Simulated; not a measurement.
**RbAu: the band gap up the ladder of functionals**

The task here is to estimate one member of a computed series from the others.

Program: an electronic-structure code. PAW datasets, plane waves. (Simulation; spin polarisation is off.)

### The cell

The cell was relaxed beforehand with r2SCAN.

Space group Pm-3m (No. 221), cubic; conventional cell a = 4.100 Å, 34.45 Å³ an atom. Near Rb stand 8 Au at 3.55 Å; near Au stand 8 Rb at 3.55 Å.

Structure file:

```
CELL_PARAMETERS angstrom
4.09966 0.00000 0.00000
0.00000 4.09966 0.00000
0.00000 0.00000 4.09966
ATOMIC_POSITIONS crystal
Rb 0.50000 0.50000 0.50000
Au 0.00000 0.00000 0.00000
```

Set-up of the first run:

Contents of input.yaml:

```yaml
crystal:
  lattice:
    - [4.0996635033, 0.0, 0.0]
    - [0.0, 4.0996635033, 0.0]
    - [0.0, 0.0, 4.0996635033]
  atoms:
    - { symbol: Rb, position: [0.5, 0.5, 0.5] }
    - { symbol: Au, position: [0.0, 0.0, 0.0] }
kpoints:
  mp_grid: { grid: [6, 6, 6] }
  band_path:
    path:
      - [[0.0, 0.0, 0.0], [-1.06236079232e-50, 0.5, -1.292344817813e-68], [0.5, 0.5, -7.829626109803e-36], [0.0, 0.0, 0.0], [0.5, 0.5, 0.5], [-1.06236079232e-50, 0.5, -1.292344817813e-68]]
      - [[0.5, 0.5, 0.5], [0.5, 0.5, -7.829626109803e-36]]
    npoints: 10
hamiltonian:
  xc: pbe
scf:
  occupations: { method: fermi_dirac, width: 0.02 }
  n_extra_bands: 4
output:
  forces: true
  stress: true
  eigenvalues: true
```

Command:

```bash
$ dft run input.yaml --threads 2 --pin off --max-ram 2211MiB --backend cpu --events-out ev --progress --plain --runs-dir out
```

Among the steps run: PBE band path; r2SCAN; HSE06 at the same geometry; PBE+SOC at the same geometry; PBE0; Single point with LDA; DDH-PBE0; HSE06+SOC at the same geometry; LC-ωPBE; r2SCANh at the same geometry.

One of the session's tables, all rows but one given; the rest of the session is left out.

```
    level  gap (eV)
      PBE      0.23
   r2SCAN      0.54
    HSE06      0.34
  PBE+SOC         ?
     PBE0      0.93
      LDA      0.14
 DDH-PBE0      0.71
HSE06+SOC      0.31
  LC-ωPBE      3.56
  r2SCANh      0.80
```

Q: Estimate the row for PBE+SOC from the others.

The run gave: gap (eV): 0.20. In the column «gap (eV)» it lies between LDA (0.14) and PBE (0.23).

Meshes: PBE 6×6×6, r2SCAN 6×6×6, HSE06 4×4×4, PBE+SOC 6×6×6, PBE0 4×4×4, LDA 6×6×6, DDH-PBE0 4×4×4, HSE06+SOC 4×4×4, LC-ωPBE 4×4×4, r2SCANh 4×4×4.

Against HSE06, PBE is short by 0.11 eV, at 68 % of it, and r2SCAN 158 %. PBE0 lies 0.59 eV above HSE06, which differs from it by screening the long-range exchange.

Limits of these values: Warnings in the runs' records: stress scf threshold loose, stress exchange threshold loose.

Timing: 10 timed runs behind this (inputs of 2 atoms) took 0.93 to 71 s of wall time each (median 17 s), on 2 threads of Intel Xeon Platinum 8488C (Sapphire Rapids). Among them: LDA single point, 0.93 s; PBE band structure, 1.2 s; r2SCAN single point, 2.2 s; PBE0 single point, 21 s; HSE06 single point, 22 s; r2SCANh single point, 23 s. Each time covers all that its run computed. The hosts were shared, so the times are rough. The program was a development build.
